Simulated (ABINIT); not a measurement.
Li2O:

```
O Li
1.0
     0.00000    2.32685    2.32685
     2.32685    0.00000    2.32685
     2.32685    2.32685    0.00000
O Li
1 2
Direct
  0.00000 0.00000 0.00000
  0.25000 0.25000 0.25000
  0.75000 0.75000 0.75000
```

The cell comes from a database or a generator and needn't be the stable form of this composition.

Program: ABINIT 10.8.3 (patched build). Alike in all runs: task single point; level PBE0; potentials or basis SPMS NC PBE v1.0; no spin polarisation; cell as given; k mesh 6 × 6 × 6; cutoff (eV) 952; smearing fermi-dirac 0.05 eV.

Order these runs on this cell by their band gap on the k mesh, lowest first.
A. share of exact exchange 0.15
B. share of exact exchange 0.35
C. share of exact exchange 0.25
D. share of exact exchange 0.05

D (5.41 eV), A (6.33 eV), C (7.26 eV), B (8.20 eV).

Caveats: exact exchange is summed on a coarse mesh, which widens gaps by tenths of an eV.

A k mesh can miss the band edges.

Timing: 4 timed runs behind this (PBE0 single point; inputs of 3 atoms) took 1.7 to 4.3 min of wall time each, on 4 MPI ranks of Arm Neoverse V2. Launch command: `mpirun --bind-to none -np 4 abinit run.abi > log 2>&1`. The hosts were shared with other jobs, which can slow a run.
